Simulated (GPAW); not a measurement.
# Ti3Pt (Pm-3n) in GPAW: settings compared

The runs below take Ti3Pt through relaxation of cell and atoms, with PBEsol, PBEsol+D3, PBEsol+D3(BJ), PBEsol+D3(BJ)+ATM.

All numbers are computed with GPAW 26.7.0; they aren't measurements. Logs are shortened: lines on timing, memory, paths and dates and some standing lists are left out, and cuts for length are marked. The log counts tension as positive stress, the text compression.

## (1) Starting point

Symmetry: Pm-3n, No. 223, cubic system. The conventional cell has a = 5.030 Å, b = 5.030 Å, c = 5.030 Å, α = 90.00°, β = 90.00°, γ = 90.00°. Pt (site symmetry m-3) is surrounded by 12 Ti at 2.81 Å. Ti (site symmetry -4m2) is surrounded by 2 Ti at 2.51 to 2.52 Å and 4 Pt at 2.81 Å.

## (2) Relaxation of cell and atoms, PBEsol

run.py

```python
from ase import Atoms
from ase.filters import FrechetCellFilter
from ase.io import write
from ase.optimize import BFGS
from gpaw import GPAW, PW, setup_paths

setup_paths.insert(0, '.')

atoms = Atoms(['Pt', 'Pt', 'Ti', 'Ti', 'Ti', 'Ti', 'Ti', 'Ti'],
              cell=[[5.03, 0.0, 0.0],
                    [0.0, 5.03, 0.0],
                    [0.0, 0.0, 5.03]],
              scaled_positions=[[0.5, 0.5, 0.5],
                                [0.0, 0.0, 0.0],
                                [0.0, 0.5, 0.25],
                                [0.0, 0.5, 0.75],
                                [0.5, 0.25, 0.0],
                                [0.75, 0.0, 0.5],
                                [0.5, 0.75, 0.0],
                                [0.25, 0.0, 0.5]],
              pbc=True)

calc = GPAW(mode=PW(600),
            xc='PBEsol',
            kpts={'size': (5, 5, 5), 'gamma': True},
            occupations={'name': 'fermi-dirac', 'width': 0.05},
            nbands=89,
            convergence={'density': 1e-05, 'forces': 0.0001},
            maxiter=150,
            txt='gpaw.txt')
atoms.calc = calc
opt = BFGS(FrechetCellFilter(atoms), trajectory='relax.traj', logfile='-')
done = opt.run(fmax=0.02, steps=60)
calc.write('gs.gpw')
write('result.traj', atoms)
print('Converged:', done)
print('Cell:', atoms.cell.cellpar().round(4))
print('Volume:', round(atoms.get_volume(), 4))
print(atoms.get_scaled_positions().round(5))
```

Potentials or basis: PAW data sets generated in the run's folder for this functional, pw.

On the command line:

```console
$ gpaw-setup -f PBEsol Pt Ti
$ OMP_NUM_THREADS=1 python run.py
```

gpaw.txt:

```text
__  _  _
 | _ |_)|_||  |
 |__||  | ||/\| - 26.7.0

Input parameters:
  mode=PW(ecut=600.0),
  convergence={'density': 1e-05, 'forces': 0.0001},
  kpts=MonkhorstPack(size=(5, 5, 5), gamma=True),
  maxiter=150,
  nbands=89,
  occupations=Occupations(name='fermi-dirac', width=0.05),
  xc=XC(name='PBEsol')

Diagonalizing LCAO Hamiltonian
Converting LCAO to pw mode
    .-----------.
   /|           |
  / |           |
 * Ti           |
 |  |           |
 |  |    Pt     |
 | TTi----Ti----.
 | /     Ti    /
 |/     Ti    /
 Pt----------*

Atoms  # Å, Bohr magnetons
|   | symbol |        x |        y |        z |    initial magnetic moments |
|---|--------|----------|----------|----------|-----------------------------|
| 0 |     Pt | 2.515000 | 2.515000 | 2.515000 | ( 0.0000,  0.0000,  0.0000) |
| 1 |     Pt | 0.000000 | 0.000000 | 0.000000 | ( 0.0000,  0.0000,  0.0000) |
| 2 |     Ti | 0.000000 | 2.515000 | 1.257500 | ( 0.0000,  0.0000,  0.0000) |
| 3 |     Ti | 0.000000 | 2.515000 | 3.772500 | ( 0.0000,  0.0000,  0.0000) |
| 4 |     Ti | 2.515000 | 1.257500 | 0.000000 | ( 0.0000,  0.0000,  0.0000) |
| 5 |     Ti | 3.772500 | 0.000000 | 2.515000 | ( 0.0000,  0.0000,  0.0000) |
| 6 |     Ti | 2.515000 | 3.772500 | 0.000000 | ( 0.0000,  0.0000,  0.0000) |
| 7 |     Ti | 1.257500 | 0.000000 | 2.515000 | ( 0.0000,  0.0000,  0.0000) |

Unit cell  # Å
| periodic |        x |        y |        z |  lengths |    angles |
|----------|----------|----------|----------|----------|-----------|
|      yes | 5.030000 | 0.000000 | 0.000000 | 5.030000 | 90.000000 |
|      yes | 0.000000 | 5.030000 | 0.000000 | 5.030000 | 90.000000 |
|      yes | 0.000000 | 0.000000 | 5.030000 | 5.030000 | 90.000000 |

Number of symmetries: 24
Symmetry operations  # r_c * U_cc + t_c -> r_c
|    | kind |            matrix            |
|----|------|------------------------------|
|  0 |  E   |  1, 0, 0,  0, 1, 0,  0, 0, 1 |
|  1 |  σ   |  1, 0, 0,  0, 1, 0,  0, 0,-1 |
|  2 |  σ   |  1, 0, 0,  0,-1, 0,  0, 0, 1 |
|  3 |  C2  |  1, 0, 0,  0,-1, 0,  0, 0,-1 |
|  4 |  C3  |  0, 1, 0,  0, 0, 1,  1, 0, 0 |
|  5 |  S6  |  0, 1, 0,  0, 0, 1, -1, 0, 0 |
|  6 |  S6  |  0, 1, 0,  0, 0,-1,  1, 0, 0 |
|  7 |  C3  |  0, 1, 0,  0, 0,-1, -1, 0, 0 |
|  8 |  C3  |  0, 0, 1,  1, 0, 0,  0, 1, 0 |
|  9 |  S6  |  0, 0, 1,  1, 0, 0,  0,-1, 0 |
| 10 |  S6  |  0, 0, 1, -1, 0, 0,  0, 1, 0 |
| 11 |  C3  |  0, 0, 1, -1, 0, 0,  0,-1, 0 |
| 12 |  S6  |  0, 0,-1,  1, 0, 0,  0, 1, 0 |
| 13 |  C3  |  0, 0,-1,  1, 0, 0,  0,-1, 0 |
| 14 |  C3  |  0, 0,-1, -1, 0, 0,  0, 1, 0 |
| 15 |  S6  |  0, 0,-1, -1, 0, 0,  0,-1, 0 |
| 16 |  S6  |  0,-1, 0,  0, 0, 1,  1, 0, 0 |
| 17 |  C3  |  0,-1, 0,  0, 0, 1, -1, 0, 0 |
| 18 |  C3  |  0,-1, 0,  0, 0,-1,  1, 0, 0 |
| 19 |  S6  |  0,-1, 0,  0, 0,-1, -1, 0, 0 |
| 20 |  σ   | -1, 0, 0,  0, 1, 0,  0, 0, 1 |
| 21 |  C2  | -1, 0, 0,  0, 1, 0,  0, 0,-1 |
[... 137 lines left out ...]
SCF iterations
|iter     | |      energy | eigst |  dens |force |
|---------|-|-------------|-------|-------|------|
|iter:   1| |  -70.374573 | +0.34 |       |      |
|iter:   2| |  -67.058770 | -1.60 | -1.05 |      |
|iter:   3| |  -63.603507 | -1.32 | -1.14 |      |
|iter:   4| |  -62.895201 | -1.59 | -1.44 |      |
|iter:   5| |  -62.858591 | -2.78 | -1.94 |      |
|iter:   6| |  -62.856386c| -2.97 | -2.29 |      |
|iter:   7| |  -62.858153c| -3.61 | -2.87 |      |
|iter:   8| |  -62.858442c| -4.55 | -3.59 |      |
|iter:   9| |  -62.858556c| -4.51 | -3.93 |      |
|iter:  10| |  -62.858556c| -6.01 | -4.02 |      |
|iter:  11| |  -62.858553c| -7.23 | -4.38 |      |
|iter:  12| |  -62.858556c| -6.75 | -4.74 |      |
|iter:  13| |  -62.858557c| -7.33 | -5.02c|      |
|iter:  14| |  -62.858557c| -8.09c| -5.60c|      |
|iter:  15| |  -62.858557c| -8.75c| -6.29c|-4.52c|

Converged in 15 steps
Energy contributions relative to reference atoms: (reference = -1139657.667889)

Energy contributions:
  Kinetic:          -2.914474
  Coulomb:          -4.450834
  Zero:             -0.670235
  External:          0.000000
  Xc:              -54.784314
  Entropy:          -0.077397
  Spinorbit:         0.000000
  ----------------------------
  Free energy:     -62.897255
  Extrapolated:    -62.858557

dipole moment: (-49.717612, -49.717612, -49.717612)  # |e|*Ang
[... 36 lines left out ...]
Forces  # eV/Ang
|        x |        y |        z |
|----------|----------|----------|
| -0.00000 | -0.00000 | -0.00000 |  # Pt   0
|  0.00000 |  0.00000 |  0.00000 |  # Pt   1
|  0.00000 |  0.00000 | -0.00001 |  # Ti   2
|  0.00000 |  0.00000 |  0.00001 |  # Ti   3
|  0.00000 | -0.00001 |  0.00000 |  # Ti   4
|  0.00001 |  0.00000 |  0.00000 |  # Ti   5
|  0.00000 |  0.00001 |  0.00000 |  # Ti   6
| -0.00001 |  0.00000 |  0.00000 |  # Ti   7

Interpolating wave functions to new cell
    .-----------.
   /|           |
  / |           |
 * Ti           |
 |  |           |
 |  |    Pt     |
 | TTi----Ti----.
 | /     Ti    /
 |/     Ti    /
 Pt----------*

Atoms  # Å, Bohr magnetons
|   | symbol |        x |        y |        z |    initial magnetic moments |
|---|--------|----------|----------|----------|-----------------------------|
| 0 |     Pt | 2.512921 | 2.512921 | 2.512921 | ( 0.0000,  0.0000,  0.0000) |
| 1 |     Pt | 0.000000 | 0.000000 | 0.000000 | ( 0.0000,  0.0000,  0.0000) |
| 2 |     Ti | 0.000000 | 2.512921 | 1.256460 | ( 0.0000,  0.0000,  0.0000) |
| 3 |     Ti | 0.000000 | 2.512921 | 3.769381 | ( 0.0000,  0.0000,  0.0000) |
| 4 |     Ti | 2.512921 | 1.256460 | 0.000000 | ( 0.0000,  0.0000,  0.0000) |
| 5 |     Ti | 3.769381 | 0.000000 | 2.512921 | ( 0.0000,  0.0000,  0.0000) |
| 6 |     Ti | 2.512921 | 3.769381 | 0.000000 | ( 0.0000,  0.0000,  0.0000) |
| 7 |     Ti | 1.256460 | 0.000000 | 2.512921 | ( 0.0000,  0.0000,  0.0000) |

Unit cell  # Å
| periodic |        x |        y |        z |  lengths |    angles |
|----------|----------|----------|----------|----------|-----------|
|      yes | 5.025841 | 0.000000 | 0.000000 | 5.025841 | 90.000000 |
|      yes | 0.000000 | 5.025841 | 0.000000 | 5.025841 | 90.000000 |
|      yes | 0.000000 | 0.000000 | 5.025841 | 5.025841 | 90.000000 |

Number of symmetries: 24
Symmetry operations  # r_c * U_cc + t_c -> r_c
|    | kind |            matrix            |
|----|------|------------------------------|
|  0 |  E   |  1, 0, 0,  0, 1, 0,  0, 0, 1 |
|  1 |  σ   |  1, 0, 0,  0, 1, 0,  0, 0,-1 |
|  2 |  σ   |  1, 0, 0,  0,-1, 0,  0, 0, 1 |
|  3 |  C2  |  1, 0, 0,  0,-1, 0,  0, 0,-1 |
|  4 |  C3  |  0, 1, 0,  0, 0, 1,  1, 0, 0 |
|  5 |  S6  |  0, 1, 0,  0, 0, 1, -1, 0, 0 |
|  6 |  S6  |  0, 1, 0,  0, 0,-1,  1, 0, 0 |
|  7 |  C3  |  0, 1, 0,  0, 0,-1, -1, 0, 0 |
|  8 |  C3  |  0, 0, 1,  1, 0, 0,  0, 1, 0 |
|  9 |  S6  |  0, 0, 1,  1, 0, 0,  0,-1, 0 |
| 10 |  S6  |  0, 0, 1, -1, 0, 0,  0, 1, 0 |
| 11 |  C3  |  0, 0, 1, -1, 0, 0,  0,-1, 0 |
| 12 |  S6  |  0, 0,-1,  1, 0, 0,  0, 1, 0 |
| 13 |  C3  |  0, 0,-1,  1, 0, 0,  0,-1, 0 |
| 14 |  C3  |  0, 0,-1, -1, 0, 0,  0, 1, 0 |
| 15 |  S6  |  0, 0,-1, -1, 0, 0,  0,-1, 0 |
| 16 |  S6  |  0,-1, 0,  0, 0, 1,  1, 0, 0 |
| 17 |  C3  |  0,-1, 0,  0, 0, 1, -1, 0, 0 |
| 18 |  C3  |  0,-1, 0,  0, 0,-1,  1, 0, 0 |
| 19 |  S6  |  0,-1, 0,  0, 0,-1, -1, 0, 0 |
| 20 |  σ   | -1, 0, 0,  0, 1, 0,  0, 0, 1 |
| 21 |  C2  | -1, 0, 0,  0, 1, 0,  0, 0,-1 |
[... 129 lines left out ...]
convergence criteria:
- Maximum integral of absolute [dens]ity change: 1e-05 electrons / valence electron
- Maximum change in the atomic [forces] across last 2 cycles: 0.0001 eV/Ang OR
Maximum error relative to the maximum force is below inf
- Maximum [total energy] change in last 3 cyles: 0.0005 eV / valence electron
- Maximum integral of absolute [eigenst]ate change: 4e-08 eV^2 / valence electron
maximum number of iterations: 150

SCF iterations
|iter     | |      energy | eigst |  dens |force |
|---------|-|-------------|-------|-------|------|
|iter:   1| |  -62.868225 | -2.84 |       |      |
|iter:   2| |  -62.867632 | -4.34 | -2.77 |      |
|iter:   3| |  -62.866033c| -4.41 | -2.84 |      |
|iter:   4| |  -62.865933c| -5.33 | -3.42 |      |
|iter:   5| |  -62.865951c| -6.59 | -3.83 |      |
|iter:   6| |  -62.865967c| -6.04 | -4.04 |      |
|iter:   7| |  -62.865967c| -7.31 | -4.85 |      |
|iter:   8| |  -62.865967c| -7.76c| -5.13c|      |
|iter:   9| |  -62.865967c| -7.90c| -5.67c|-3.74 |
|iter:  10| |  -62.865967c| -8.29c| -6.13c|-7.39c|

Converged in 10 steps
Energy contributions relative to reference atoms: (reference = -1139657.667889)

Energy contributions:
  Kinetic:          -1.789842
  Coulomb:          -5.327694
  Zero:             -0.670898
  External:          0.000000
  Xc:              -55.038922
  Entropy:          -0.077225
  Spinorbit:         0.000000
  ----------------------------
  Free energy:     -62.904580
  Extrapolated:    -62.865967

dipole moment: (-49.677651, -49.677651, -49.677651)  # |e|*Ang
[... 36 lines left out ...]
Forces  # eV/Ang
|        x |        y |        z |
|----------|----------|----------|
|  0.00000 |  0.00000 |  0.00000 |  # Pt   0
|  0.00000 |  0.00000 |  0.00000 |  # Pt   1
|  0.00000 |  0.00000 |  0.00002 |  # Ti   2
|  0.00000 |  0.00000 | -0.00002 |  # Ti   3
|  0.00000 |  0.00002 |  0.00000 |  # Ti   4
| -0.00002 |  0.00000 |  0.00000 |  # Ti   5
|  0.00000 | -0.00002 |  0.00000 |  # Ti   6
|  0.00002 |  0.00000 |  0.00000 |  # Ti   7

Interpolating wave functions to new cell

         Ti
               Pt

         TTi    Ti
                Ti
              Ti
       Pt

Atoms  # Å, Bohr magnetons
|   | symbol |         x |         y |         z |    initial magnetic moments |
|---|--------|-----------|-----------|-----------|-----------------------------|
| 0 |     Pt |  2.490422 |  2.490422 |  2.490422 | ( 0.0000,  0.0000,  0.0000) |
| 1 |     Pt | -0.000000 |  0.000000 |  0.000000 | ( 0.0000,  0.0000,  0.0000) |
| 2 |     Ti |  0.000000 |  2.490422 |  1.245214 | ( 0.0000,  0.0000,  0.0000) |
| 3 |     Ti |  0.000000 |  2.490422 |  3.735630 | ( 0.0000,  0.0000,  0.0000) |
| 4 |     Ti |  2.490422 |  1.245214 | -0.000000 | ( 0.0000,  0.0000,  0.0000) |
| 5 |     Ti |  3.735630 | -0.000000 |  2.490422 | ( 0.0000,  0.0000,  0.0000) |
| 6 |     Ti |  2.490422 |  3.735630 | -0.000000 | ( 0.0000,  0.0000,  0.0000) |
| 7 |     Ti |  1.245214 | -0.000000 |  2.490422 | ( 0.0000,  0.0000,  0.0000) |

Unit cell  # Å
| periodic |        x |         y |         z |  lengths |    angles |
|----------|----------|-----------|-----------|----------|-----------|
|      yes | 4.980844 | -0.000000 | -0.000000 | 4.980844 | 90.000000 |
|      yes | 0.000000 |  4.980844 | -0.000000 | 4.980844 | 90.000000 |
|      yes | 0.000000 | -0.000000 |  4.980844 | 4.980844 | 90.000000 |

Number of symmetries: 24
Symmetry operations  # r_c * U_cc + t_c -> r_c
|    | kind |            matrix            |
|----|------|------------------------------|
|  0 |  E   |  1, 0, 0,  0, 1, 0,  0, 0, 1 |
|  1 |  σ   |  1, 0, 0,  0, 1, 0,  0, 0,-1 |
|  2 |  σ   |  1, 0, 0,  0,-1, 0,  0, 0, 1 |
|  3 |  C2  |  1, 0, 0,  0,-1, 0,  0, 0,-1 |
|  4 |  C3  |  0, 1, 0,  0, 0, 1,  1, 0, 0 |
|  5 |  S6  |  0, 1, 0,  0, 0, 1, -1, 0, 0 |
|  6 |  S6  |  0, 1, 0,  0, 0,-1,  1, 0, 0 |
|  7 |  C3  |  0, 1, 0,  0, 0,-1, -1, 0, 0 |
|  8 |  C3  |  0, 0, 1,  1, 0, 0,  0, 1, 0 |
|  9 |  S6  |  0, 0, 1,  1, 0, 0,  0,-1, 0 |
| 10 |  S6  |  0, 0, 1, -1, 0, 0,  0, 1, 0 |
| 11 |  C3  |  0, 0, 1, -1, 0, 0,  0,-1, 0 |
| 12 |  S6  |  0, 0,-1,  1, 0, 0,  0, 1, 0 |
| 13 |  C3  |  0, 0,-1,  1, 0, 0,  0,-1, 0 |
| 14 |  C3  |  0, 0,-1, -1, 0, 0,  0, 1, 0 |
| 15 |  S6  |  0, 0,-1, -1, 0, 0,  0,-1, 0 |
| 16 |  S6  |  0,-1, 0,  0, 0, 1,  1, 0, 0 |
| 17 |  C3  |  0,-1, 0,  0, 0, 1, -1, 0, 0 |
| 18 |  C3  |  0,-1, 0,  0, 0,-1,  1, 0, 0 |
| 19 |  S6  |  0,-1, 0,  0, 0,-1, -1, 0, 0 |
| 20 |  σ   | -1, 0, 0,  0, 1, 0,  0, 0, 1 |
| 21 |  C2  | -1, 0, 0,  0, 1, 0,  0, 0,-1 |
[... 176 lines left out ...]
|         47 |         9.052 |     2.000 |
|         48 |         9.122 |     2.000 |
|         49 |         9.185 |     2.000 |
|         50 |         9.185 |     2.000 |
|         51 |         9.185 |     2.000 |
|         52 |         9.624 |     1.999 |
[... 8 lines left out ...]
|         61 |        12.589 |     0.000 |
|         62 |        12.589 |     0.000 |
|        ... |               |           |
|         88 |        21.544 |     0.000 |

No gap
No difference between direct/indirect transitions

Stress tensor  # eV/Ang^3
|         x |         y |         z |
|-----------|-----------|-----------|
| -0.000912 |  0.000000 |  0.000000 |
|  0.000000 | -0.000912 |  0.000000 |
|  0.000000 |  0.000000 | -0.000912 |

Forces  # eV/Ang
|        x |        y |        z |
|----------|----------|----------|
| -0.00000 |  0.00000 |  0.00000 |  # Pt   0
|  0.00000 |  0.00000 |  0.00000 |  # Pt   1
|  0.00000 |  0.00000 | -0.00010 |  # Ti   2
|  0.00000 |  0.00000 |  0.00010 |  # Ti   3
|  0.00000 | -0.00010 |  0.00000 |  # Ti   4
|  0.00010 |  0.00000 |  0.00000 |  # Ti   5
|  0.00000 |  0.00010 |  0.00000 |  # Ti   6
| -0.00010 |  0.00000 |  0.00000 |  # Ti   7

# Writing to gs.gpw (mode='')
```

Wall time 4.8 min (1 thread of Arm Neoverse V2, shared host); peak memory 0.39 GiB.

What came out:

| Quantity | Value |
| --- | --- |
| Free energy | -62.9340 eV |
| Relaxed volume | 15.45 Å³/atom |
| Relaxed cell | a = 4.981 Å, b = 4.981 Å, c = 4.981 Å, α = 90.00°, β = 90.00°, γ = 90.00° |
| Space group after relaxing (to 0.05 Å) | Pm-3n (No. 223) |
| Energy gained by relaxing | 4.7 meV/atom |
| Ionic steps | 3 |
| Pressure after relaxing | 0.1 GPa |
| Band gap on the k mesh | none (metal or under the smearing width) |

The path:
| step | energy change (eV) | largest force (eV/Å) | pressure (GPa) | volume (Å³) |
| --- | --- | --- | --- | --- |
| 1 | 0.0000 | 0.0000 | -4.67 | 127.26 |
| 2 | -0.0074 | 0.0000 | -4.28 | 126.95 |
| 3 | -0.0377 | 0.0001 | 0.15 | 123.57 |

Final structure:
```yaml
crystal:
  lattice:
    - [4.98084, 0.00000, 0.00000]
    - [0.00000, 4.98084, 0.00000]
    - [0.00000, 0.00000, 4.98084]
  atoms:
    - { symbol: Pt, position: [0.50000, 0.50000, 0.50000] }
    - { symbol: Pt, position: [0.00000, 0.00000, 0.00000] }
    - { symbol: Ti, position: [0.00000, 0.50000, 0.25000] }
    - { symbol: Ti, position: [0.00000, 0.50000, 0.75000] }
    - { symbol: Ti, position: [0.50000, 0.25000, 0.00000] }
    - { symbol: Ti, position: [0.75000, 0.00000, 0.50000] }
    - { symbol: Ti, position: [0.50000, 0.75000, 0.00000] }
    - { symbol: Ti, position: [0.25000, 0.00000, 0.50000] }
```

Caveat: the real-space grid changes only in steps as the cell moves.

## (3) Relaxation of cell and atoms, PBEsol+D3

run.py, as its differences from that of step 2:

```diff
@@ -1,2 +1,3 @@
 from ase import Atoms
+from ase.calculators.mixing import SumCalculator
 from ase.filters import FrechetCellFilter
@@ -4,2 +5,3 @@
 from ase.optimize import BFGS
+from dftd3.ase import DFTD3
 from gpaw import GPAW, PW, setup_paths
@@ -30,3 +32,3 @@
             txt='gpaw.txt')
-atoms.calc = calc
+atoms.calc = SumCalculator([calc, DFTD3(method='pbesol', damping='d3zero')])
 opt = BFGS(FrechetCellFilter(atoms), trajectory='relax.traj', logfile='-')
```

Potentials or basis: PAW data sets generated in the run's folder for this functional, pw.

On the command line:

```console
$ gpaw-setup -f PBEsol Pt Ti
$ OMP_NUM_THREADS=1 python run.py
```

Run time: 6.3 min. Hardware: 1 thread of Arm Neoverse V2, shared host; peak memory 0.42 GiB.

Results (log left out):

| Property | Result |
| --- | --- |
| Free energy | -66.9499 eV |
| Relaxed volume | 14.81 Å³/atom |
| Relaxed cell | a = 4.911 Å, b = 4.911 Å, c = 4.911 Å, α = 90.00°, β = 90.00°, γ = 90.00° |
| Space group after relaxing (to 0.05 Å) | Pm-3n (No. 223) |
| Energy gained by relaxing | 37.0 meV/atom |
| Ionic steps | 4 |
| Pressure after relaxing | -0.1 GPa |
| Band gap on the k mesh | none (metal or under the smearing width) |
| Dispersion energy per atom | -0.521 eV |

The path:
| step | energy change (eV) | largest force (eV/Å) | pressure (GPa) | volume (Å³) |
| --- | --- | --- | --- | --- |
| 1 | 0.0000 | 0.0000 | -11.35 | 127.26 |
| 2 | -0.0493 | 0.0000 | -10.55 | 126.50 |
| 3 | -0.2897 | 0.0000 | 1.23 | 117.62 |
| 4 | -0.2957 | 0.0000 | -0.10 | 118.46 |

Final structure:
```
CELL_PARAMETERS angstrom
4.91125 0.00000 0.00000
0.00000 4.91125 0.00000
0.00000 0.00000 4.91125
ATOMIC_POSITIONS crystal
Pt 0.50000 0.50000 0.50000
Pt 0.00000 0.00000 0.00000
Ti 0.00000 0.50000 0.25000
Ti 0.00000 0.50000 0.75000
Ti 0.50000 0.25000 0.00000
Ti 0.75000 0.00000 0.50000
Ti 0.50000 0.75000 0.00000
Ti 0.25000 0.00000 0.50000
```

Levels at points of the mesh, in eV from the Fermi level:
| k point | band 50 | band 51 | band 52 | band 53 | band 54 | band 55 |
| --- | --- | --- | --- | --- | --- | --- |
| (0.00, 0.00, 0.00) | -0.83 | -0.83 | -0.83 | -0.49 | -0.40 | -0.40 |

Caveat: the real-space grid changes only in steps as the cell moves; pairwise dispersion overbinds metals, which lowers pressure and volume. The run has no spin-orbit coupling, so splittings on Pt are missing.

## (4) Relaxation of cell and atoms, PBEsol+D3(BJ)

run.py, as its differences from that of step 3:

```diff
@@ -32,3 +32,3 @@
             txt='gpaw.txt')
-atoms.calc = SumCalculator([calc, DFTD3(method='pbesol', damping='d3zero')])
+atoms.calc = SumCalculator([calc, DFTD3(method='pbesol', damping='d3bj')])
 opt = BFGS(FrechetCellFilter(atoms), trajectory='relax.traj', logfile='-')
```

On the command line:

```console
$ gpaw-setup -f PBEsol Pt Ti
$ OMP_NUM_THREADS=1 python run.py
```

Wall time 5.9 min (1 thread of Arm Neoverse V2, shared host); peak memory 0.43 GiB.

Results (log left out):

```
Free energy                            : -68.4967 eV
Relaxed volume                         : 14.84 Å³/atom
Relaxed cell                           : a = 4.915 Å, b = 4.915 Å, c = 4.915 Å, α = 90.00°, β = 90.00°, γ = 90.00°
Space group after relaxing (to 0.05 Å) : Pm-3n (No. 223)
Energy gained by relaxing              : 35.8 meV/atom
Ionic steps                            : 4
Pressure after relaxing                : -0.1 GPa
Band gap on the k mesh                 : none (metal or under the smearing width)
Dispersion energy per atom             : -0.713 eV
```

Step by step:
```tsv
step	energy change (eV)	largest force (eV/Å)	pressure (GPa)	volume (Å³)
1	0.0000	0.0000	-11.42	127.26
2	-0.0494	0.0000	-10.56	126.49
3	-0.2808	0.0000	1.01	118.07
4	-0.2864	0.0000	-0.07	118.74
```

Final structure:
```cif
data_structure
_symmetry_space_group_name_H-M 'P 1'
_symmetry_Int_Tables_number 1
_cell_length_a 4.9150
_cell_length_b 4.9150
_cell_length_c 4.9150
_cell_angle_alpha 90.000
_cell_angle_beta 90.000
_cell_angle_gamma 90.000
_cell_volume 118.74
loop_
_atom_site_label
_atom_site_type_symbol
_atom_site_fract_x
_atom_site_fract_y
_atom_site_fract_z
_atom_site_occupancy
Pt1 Pt 0.50000 0.50000 0.50000 1
Pt2 Pt 0.00000 0.00000 0.00000 1
Ti1 Ti 0.00000 0.50000 0.25000 1
Ti2 Ti 0.00000 0.50000 0.75000 1
Ti3 Ti 0.50000 0.25000 0.00000 1
Ti4 Ti 0.75000 0.00000 0.50000 1
Ti5 Ti 0.50000 0.75000 0.00000 1
Ti6 Ti 0.25000 0.00000 0.50000 1
```

Levels at points of the mesh, in eV from the Fermi level:
```tsv
k point	band 49	band 50	band 51	band 52	band 53	band 54	band 55	band 56
(0.00, 0.00, 0.00)	-0.96	-0.83	-0.83	-0.83	-0.48	-0.40	-0.40	1.10
```

Caveat: the real-space grid changes only in steps as the cell moves; pairwise dispersion overbinds metals, which lowers pressure and volume. The run has no spin-orbit coupling, so splittings on Pt are missing.

[end of part 1 of 2]
